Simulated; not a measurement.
**Energy, volume and coordination in Y2Al3Si2**

Method: DFT PBE, scalar-relativistic, plane waves, PAW. All cells share a 420 eV cutoff and Γ-centred k meshes spaced at most about 0.3 Å⁻¹ (about 0.25 or finer for metals, 2π included). No spin polarisation.

Temperature and zero-point effects are left out. Rows are sorted by volume; energies count from the lowest form computed. Coordination counts Al or Y atoms around Si (for each partner element, those within 1.25 times its shortest distance or 1.15 times the sum of covalent radii, where it is the nearest in units of that sum or under 1.3; a plus sign parts groups by distance over the sum of covalent radii; a slash parts the counts of unlike sites).

| row | form | source | atoms | coordination | V (Å³/atom) | gap on mesh (eV) | ΔE (meV/atom) |
| --- | --- | --- | --- | --- | --- | --- | --- |
| 1 | C2/m | COD | 7 | Si 8 | 19.2 | 0 | 0 |
| 2 | P4/mmm | invented | 7 | Si 4+5 | 19.6 | 0 | 138 |
| 3 | P1 | invented | 7 | Si 7/7+1 | 20.5 | 0 | ? |
| 4 | Amm2 | invented | 7 | Si 7 | 20.7 | 0 | 163 |
| 5 | Amm2 | invented | 7 | Si 4+4/4+6 | 20.9 | 0 | 261 |

The cell of row 3:

```xyz
7
Lattice="5.1584 0.0000 0.0000 2.2170 5.0568 0.0000 1.9394 -0.7911 5.4940" Properties=species:S:1:pos:R:3 pbc="T T T"
Y     4.9948    0.7378    0.0193
Y     3.6255    3.2543    2.3580
Al    3.9381    0.1453    3.0583
Al    6.6011    3.1535    4.7848
Al    6.4102    1.2415    2.7632
Si    6.1880    3.2500    1.2325
Si    4.4872    1.8580    4.9800
```

Question: Estimate the missing energy, and say where the row ranks.

Answer: 213 meV/atom, which puts it above row 4 and below row 5. Counting Al or Y atoms around Si, row 3 has Si 7/7+1 and the lowest form (row 1) has Si 8. Row 3 and the lowest form (row 1) both hold Si–Si pairs.

The lowest form is a structure that the Crystallography Open Database (COD) lists.

Cells relaxed within their symmetry can be saddle points. Some types were kept out of the candidates beforehand, so the set may lack a known form.
